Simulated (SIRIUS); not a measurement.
# Na (Im-3m) in SIRIUS: a series of runs, part 2 of 2

SIRIUS 7.12.0. The steps go on from the part before.

## (5) Equation of state, PBEsol, 39.26 Å³/atom

The input, sirius.json:

```json
{
  "control": {
    "processing_unit": "cpu",
    "std_evp_solver_name": "lapack",
    "gen_evp_solver_name": "lapack",
    "verbosity": 2,
    "print_forces": false,
    "ortho_rf": true,
    "use_second_variation": true,
    "rmt_max": 3.0,
    "num_bands_to_print": 11,
    "save_wf": true
  },
  "parameters": {
    "electronic_structure_method": "full_potential_lapwlo",
    "xc_functionals": ["XC_GGA_X_PBE_SOL", "XC_GGA_C_PBE_SOL"],
    "core_relativity": "dirac",
    "valence_relativity": "iora",
    "num_fv_states": 11,
    "smearing": "fermi_dirac",
    "smearing_width": 0.0018374661,
    "pw_cutoff": 20,
    "gk_cutoff": 3.41,
    "lmax_apw": 10,
    "lmax_rho": 8,
    "lmax_pot": 8,
    "num_mag_dims": 0,
    "auto_rmt": 0,
    "ngridk": [9, 9, 9],
    "shiftk": [0, 0, 0],
    "num_dft_iter": 80,
    "energy_tol": 1e-07,
    "density_tol": 1e-05,
    "use_symmetry": true
  },
  "settings": {"tol_ne": 1e-10},
  "iterative_solver": {"type": "exact"},
  "mixer": {"type": "anderson", "beta": 0.5, "max_history": 8},
  "unit_cell": {
    "lattice_vectors": [
      [-4.0459036328, 4.0459036328, 4.0459036328],
      [4.0459036328, -4.0459036328, 4.0459036328],
      [4.0459036328, 4.0459036328, -4.0459036328]
    ],
    "atom_types": ["Na"],
    "atom_files": {"Na": "Na.json"},
    "atoms": {"Na": [[0.0, 0.0, 0.0]]}
  }
}
```

The input, Na.json:

```json
{
  "name": "sodium",
  "symbol": "Na",
  "number": 11,
  "mass": 22.98976928,
  "rmin": 1e-06,
  "rmt": 2.29,
  "nrmt": 800,
  "rinf": 21.66,
  "core": "1s",
  "valence": [
    {"basis": [{"enu": -0.18, "dme": 0, "n": 0, "auto": 0}, {"enu": -0.18, "dme": 1, "n": 0, "auto": 0}]},
    {"l": 0, "n": 1, "basis": [{"enu": -0.08, "dme": 0, "n": 0, "auto": 0}]},
    {"l": 1, "n": 2, "basis": [{"enu": -0.08, "dme": 0, "n": 0, "auto": 0}]},
    {"l": 2, "n": 3, "basis": [{"enu": -0.08, "dme": 0, "n": 0, "auto": 0}]},
    {"l": 3, "n": 4, "basis": [{"enu": -0.08, "dme": 0, "n": 0, "auto": 0}]}
  ],
  "lo": [
    {"l": 0, "basis": [{"enu": -0.08, "dme": 0, "n": 0, "auto": 0}, {"enu": -0.08, "dme": 1, "n": 0, "auto": 0}]},
    {
      "l": 0,
      "basis": [{"enu": -2.0451, "dme": 0, "n": 2, "auto": 1}, {"enu": -2.0451, "dme": 1, "n": 2, "auto": 1}]
    },
    {
      "l": 0,
      "basis": [{"enu": -2.0451, "dme": 1, "n": 2, "auto": 1}, {"enu": -0.08, "dme": 0, "n": 0, "auto": 0}]
    },
    {"l": 0, "basis": [{"enu": -0.08, "dme": 0, "n": 0, "auto": 0}, {"enu": 2.971, "dme": 0, "n": 0, "auto": 0}]},
    {"l": 1, "basis": [{"enu": -0.08, "dme": 0, "n": 0, "auto": 0}, {"enu": -0.08, "dme": 1, "n": 0, "auto": 0}]},
    {
      "l": 1,
      "basis": [{"enu": -1.0361, "dme": 0, "n": 2, "auto": 1}, {"enu": -1.0361, "dme": 1, "n": 2, "auto": 1}]
    },
    {
      "l": 1,
      "basis": [{"enu": -1.0361, "dme": 1, "n": 2, "auto": 1}, {"enu": -0.08, "dme": 0, "n": 0, "auto": 0}]
    },
    {
      "l": 1,
      "basis": [{"enu": -0.08, "dme": 0, "n": 0, "auto": 0}, {"enu": 3.4287, "dme": 0, "n": 0, "auto": 0}]
    },
    {"l": 2, "basis": [{"enu": -0.08, "dme": 0, "n": 0, "auto": 0}, {"enu": -0.08, "dme": 1, "n": 0, "auto": 0}]},
    {"l": 2, "basis": [{"enu": -0.08, "dme": 1, "n": 0, "auto": 0}, {"enu": -0.08, "dme": 2, "n": 0, "auto": 0}]},
    {
      "l": 2,
      "basis": [{"enu": -0.08, "dme": 0, "n": 0, "auto": 0}, {"enu": 2.8948, "dme": 0, "n": 0, "auto": 0}]
    },
    {"l": 3, "basis": [{"enu": -0.08, "dme": 0, "n": 0, "auto": 0}, {"enu": -0.08, "dme": 1, "n": 0, "auto": 0}]}
  ],
  "free_atom": [... radial grid and density of the free atom, the start of the SCF ...]
}
```

The input, sirius_start.json:

```json
{
  "control": {
    "processing_unit": "cpu",
    "std_evp_solver_name": "lapack",
    "gen_evp_solver_name": "lapack",
    "verbosity": 1,
    "print_forces": false,
    "ortho_rf": true,
    "use_second_variation": true,
    "rmt_max": 3.0,
    "num_bands_to_print": 11,
    "save_wf": false
  },
  "parameters": {
    "electronic_structure_method": "full_potential_lapwlo",
    "xc_functionals": ["XC_LDA_X", "XC_LDA_C_PW"],
    "core_relativity": "dirac",
    "valence_relativity": "iora",
    "num_fv_states": 11,
    "smearing": "fermi_dirac",
    "smearing_width": 0.0055123983,
    "pw_cutoff": 20,
    "gk_cutoff": 2.72,
    "lmax_apw": 10,
    "lmax_rho": 8,
    "lmax_pot": 8,
    "num_mag_dims": 0,
    "auto_rmt": 0,
    "ngridk": [4, 4, 4],
    "shiftk": [0, 0, 0],
    "num_dft_iter": 30,
    "energy_tol": 0.01,
    "density_tol": 0.05,
    "use_symmetry": true
  },
  "settings": {"tol_ne": 1e-10},
  "iterative_solver": {"type": "exact"},
  "mixer": {"type": "anderson", "beta": 0.5, "max_history": 8},
  "unit_cell": {
    "lattice_vectors": [
      [-4.0459036328, 4.0459036328, 4.0459036328],
      [4.0459036328, -4.0459036328, 4.0459036328],
      [4.0459036328, 4.0459036328, -4.0459036328]
    ],
    "atom_types": ["Na"],
    "atom_files": {"Na": "Na.json"},
    "atoms": {"Na": [[0.0, 0.0, 0.0]]}
  }
}
```

Run with:

```sh
> OMP_NUM_THREADS=1 sirius.scf --input=sirius_start.json --output=start.json
> OMP_NUM_THREADS=1 sirius.scf --input=sirius.json --output=output.json --task=1
```

Run time: 32 s. Hardware: 1 thread of AMD EPYC, shared host; peak memory 0.35 GiB.

Results (log left out):

```yaml
Free_energy: -4409.5295 eV
Band_gap_on_the_k_mesh: none (metal or under the smearing width)
All_electrons_inside_the_program's_atomic_spheres: Na 10.07 (radii Na 2.29 bohr)
```

## (6) Equation of state, PBEsol, 40.04 Å³/atom (volume scaled by 1.02)

Edit sirius.json of step 5 so:

```diff
@@ -40,5 +40,5 @@
     "lattice_vectors": [
-      [-4.0459036328, 4.0459036328, 4.0459036328],
-      [4.0459036328, -4.0459036328, 4.0459036328],
-      [4.0459036328, 4.0459036328, -4.0459036328]
+      [-4.0726984776, 4.0726984776, 4.0726984776],
+      [4.0726984776, -4.0726984776, 4.0726984776],
+      [4.0726984776, 4.0726984776, -4.0726984776]
     ],
```

Na.json is that of step 5.

Edit sirius_start.json of step 5 so:

```diff
@@ -40,5 +40,5 @@
     "lattice_vectors": [
-      [-4.0459036328, 4.0459036328, 4.0459036328],
-      [4.0459036328, -4.0459036328, 4.0459036328],
-      [4.0459036328, 4.0459036328, -4.0459036328]
+      [-4.0726984776, 4.0726984776, 4.0726984776],
+      [4.0726984776, -4.0726984776, 4.0726984776],
+      [4.0726984776, 4.0726984776, -4.0726984776]
     ],
```

Potentials or basis: all-electron FP-LAPW, apw+lo standard.

Run with:

```sh
> OMP_NUM_THREADS=1 sirius.scf --input=sirius_start.json --output=start.json
> OMP_NUM_THREADS=1 sirius.scf --input=sirius.json --output=output.json --task=1
```

It took 32 s on 1 thread of AMD EPYC, shared host; peak memory 0.36 GiB.

It converged, with:

```yaml
Free_energy: -4409.5265 eV
Band_gap_on_the_k_mesh: none (metal or under the smearing width)
All_electrons_inside_the_program's_atomic_spheres: Na 10.07 (radii Na 2.29 bohr)
```

## (7) Equation of state, PBEsol, 40.83 Å³/atom (volume scaled by 1.04)

Edit sirius.json of step 6 so:

```diff
@@ -40,5 +40,5 @@
     "lattice_vectors": [
-      [-4.0726984776, 4.0726984776, 4.0726984776],
-      [4.0726984776, -4.0726984776, 4.0726984776],
-      [4.0726984776, 4.0726984776, -4.0726984776]
+      [-4.0991453126, 4.0991453126, 4.0991453126],
+      [4.0991453126, -4.0991453126, 4.0991453126],
+      [4.0991453126, 4.0991453126, -4.0991453126]
     ],
```

Na.json is that of step 6.

Edit sirius_start.json of step 6 so:

```diff
@@ -40,5 +40,5 @@
     "lattice_vectors": [
-      [-4.0726984776, 4.0726984776, 4.0726984776],
-      [4.0726984776, -4.0726984776, 4.0726984776],
-      [4.0726984776, 4.0726984776, -4.0726984776]
+      [-4.0991453126, 4.0991453126, 4.0991453126],
+      [4.0991453126, -4.0991453126, 4.0991453126],
+      [4.0991453126, 4.0991453126, -4.0991453126]
     ],
```

Run with:

```sh
> OMP_NUM_THREADS=1 sirius.scf --input=sirius_start.json --output=start.json
> OMP_NUM_THREADS=1 sirius.scf --input=sirius.json --output=output.json --task=1
```

Wall time 34 s (1 thread of AMD EPYC, shared host); peak memory 0.35 GiB.

Results (log left out):

```
Free energy                                       : -4409.5230 eV
Band gap on the k mesh                            : none (metal or under the smearing width)
All electrons inside the program's atomic spheres : Na 10.07 (radii Na 2.29 bohr)
```

## (8) Equation of state, PBEsol, 41.61 Å³/atom (volume scaled by 1.06)

Edit sirius.json of step 7 so:

```diff
@@ -40,5 +40,5 @@
     "lattice_vectors": [
-      [-4.0991453126, 4.0991453126, 4.0991453126],
-      [4.0991453126, -4.0991453126, 4.0991453126],
-      [4.0991453126, 4.0991453126, -4.0991453126]
+      [-4.1252552223, 4.1252552223, 4.1252552223],
+      [4.1252552223, -4.1252552223, 4.1252552223],
+      [4.1252552223, 4.1252552223, -4.1252552223]
     ],
```

The input, Na.json:

```json
{
  "name": "sodium",
  "symbol": "Na",
  "number": 11,
  "mass": 22.98976928,
  "rmin": 1e-06,
  "rmt": 2.29,
  "nrmt": 800,
  "rinf": 21.66,
  "core": "1s",
  "valence": [
    {"basis": [{"enu": -0.19, "dme": 0, "n": 0, "auto": 0}, {"enu": -0.19, "dme": 1, "n": 0, "auto": 0}]},
    {"l": 0, "n": 1, "basis": [{"enu": -0.09, "dme": 0, "n": 0, "auto": 0}]},
    {"l": 1, "n": 2, "basis": [{"enu": -0.09, "dme": 0, "n": 0, "auto": 0}]},
    {"l": 2, "n": 3, "basis": [{"enu": -0.09, "dme": 0, "n": 0, "auto": 0}]},
    {"l": 3, "n": 4, "basis": [{"enu": -0.09, "dme": 0, "n": 0, "auto": 0}]}
  ],
  "lo": [
    {"l": 0, "basis": [{"enu": -0.09, "dme": 0, "n": 0, "auto": 0}, {"enu": -0.09, "dme": 1, "n": 0, "auto": 0}]},
    {
      "l": 0,
      "basis": [{"enu": -2.0551, "dme": 0, "n": 2, "auto": 1}, {"enu": -2.0551, "dme": 1, "n": 2, "auto": 1}]
    },
    {
      "l": 0,
      "basis": [{"enu": -2.0551, "dme": 1, "n": 2, "auto": 1}, {"enu": -0.09, "dme": 0, "n": 0, "auto": 0}]
    },
    {"l": 0, "basis": [{"enu": -0.09, "dme": 0, "n": 0, "auto": 0}, {"enu": 2.961, "dme": 0, "n": 0, "auto": 0}]},
    {"l": 1, "basis": [{"enu": -0.09, "dme": 0, "n": 0, "auto": 0}, {"enu": -0.09, "dme": 1, "n": 0, "auto": 0}]},
    {
      "l": 1,
      "basis": [{"enu": -1.0461, "dme": 0, "n": 2, "auto": 1}, {"enu": -1.0461, "dme": 1, "n": 2, "auto": 1}]
    },
    {
      "l": 1,
      "basis": [{"enu": -1.0461, "dme": 1, "n": 2, "auto": 1}, {"enu": -0.09, "dme": 0, "n": 0, "auto": 0}]
    },
    {
      "l": 1,
      "basis": [{"enu": -0.09, "dme": 0, "n": 0, "auto": 0}, {"enu": 3.4187, "dme": 0, "n": 0, "auto": 0}]
    },
    {"l": 2, "basis": [{"enu": -0.09, "dme": 0, "n": 0, "auto": 0}, {"enu": -0.09, "dme": 1, "n": 0, "auto": 0}]},
    {"l": 2, "basis": [{"enu": -0.09, "dme": 1, "n": 0, "auto": 0}, {"enu": -0.09, "dme": 2, "n": 0, "auto": 0}]},
    {
      "l": 2,
      "basis": [{"enu": -0.09, "dme": 0, "n": 0, "auto": 0}, {"enu": 2.8848, "dme": 0, "n": 0, "auto": 0}]
    },
    {"l": 3, "basis": [{"enu": -0.09, "dme": 0, "n": 0, "auto": 0}, {"enu": -0.09, "dme": 1, "n": 0, "auto": 0}]}
  ],
  "free_atom": [... radial grid and density of the free atom, the start of the SCF ...]
}
```

Edit sirius_start.json of step 7 so:

```diff
@@ -40,5 +40,5 @@
     "lattice_vectors": [
-      [-4.0991453126, 4.0991453126, 4.0991453126],
-      [4.0991453126, -4.0991453126, 4.0991453126],
-      [4.0991453126, 4.0991453126, -4.0991453126]
+      [-4.1252552223, 4.1252552223, 4.1252552223],
+      [4.1252552223, -4.1252552223, 4.1252552223],
+      [4.1252552223, 4.1252552223, -4.1252552223]
     ],
```

Run with:

```sh
> OMP_NUM_THREADS=1 sirius.scf --input=sirius_start.json --output=start.json
> OMP_NUM_THREADS=1 sirius.scf --input=sirius.json --output=output.json --task=1
```

It took 33 s on 1 thread of AMD EPYC, shared host; peak memory 0.36 GiB.

Results (log left out):

* Free energy: -4409.5190 eV
* Band gap on the k mesh: none (metal or under the smearing width)
* All electrons inside the program's atomic spheres: Na 10.07 (radii Na 2.29 bohr)

## (9) Equation of state, PBEsol

Potentials or basis: all-electron FP-LAPW, apw+lo standard.

No new run: the results of the series are fitted here.

What came out:

| Property | Result |
| --- | --- |
| Equilibrium volume | 36.02 Å³/atom (rough: see the caveat) |
| Bulk modulus | 7.2 GPa (rough) |

Energy against volume, from the lowest point:
```tsv
volume (Å³/atom)	energy (meV/atom)
36.901	0.00
37.686	1.18
38.471	3.02
39.256	5.36
40.041	8.42
40.827	11.92
41.612	15.88
```

Caveat: the minimum lies near or beyond the end of the volumes run; the fit is doubtful: noisy points or a state that changes with volume.
